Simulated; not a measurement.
YbAl3:

```
Yb Al
1.0
     4.29210    0.00000    0.00000
     0.00000    4.29210    0.00000
     0.00000    0.00000    4.29210
Yb Al
1 3
Direct
  0.00000 0.00000 0.00000
  0.50000 0.00000 0.50000
  0.50000 0.50000 0.00000
  0.00000 0.50000 0.50000
```

The cell comes from a database or a generator and needn't be the stable form of this composition.

Base run:

* Program: an electronic-structure code
* Functional: PBEsol
* Potentials or basis: built-in PAW
* Cutoff: 420 eV
* Density cutoff: 1680 eV
* k mesh: 6 × 6 × 6
* Occupations: fermi-dirac, width 0.05 eV
* Spin: non-collinear spin, ferromagnetic start, spin-orbit coupling
* Starting moments: [[0.0, 0.0, 1.0], [0.0, 0.0, 0.0], [0.0, 0.0, 0.0], [0.0, 0.0, 0.0]] μB

Its results: band gap on the k mesh none (metal or under the smearing width); pressure -5.3 GPa; net moment 0.00 μB per cell.

The run is repeated on the same cell with these changes: functional from PBEsol to LDA; k mesh from 6 × 6 × 6 to 5 × 5 × 5. What comes out?

Band gap on the k mesh none (metal or under the smearing width); pressure -7.3 GPa; net moment 0.00 μB per cell.

Several settings changed at once, so the effect can't be laid on one alone.

Caveats: without U or exact exchange the f levels are misplaced, which can close gaps and shift moments and volumes; the PAW data sets come from PBE, with cores solved anew for the run's functional, which leaves a small shift of forces and pressure.

Not every run made on this cell is shown here.

Wall-clock times with 4 atoms in the input: LDA band structure with spin-orbit coupling, 66 s on 2 threads of Arm Neoverse V1; PBEsol band structure with spin-orbit coupling, 91 s on 2 threads of Arm Neoverse V2. Launch command: `dft run input.yaml --threads 2 --pin off --max-ram 5632MiB --backend cpu --events-out ev --progress --plain --runs-dir out`. This isn't a like-for-like benchmark. The hosts were shared, so the times are rough. The program was a development build.
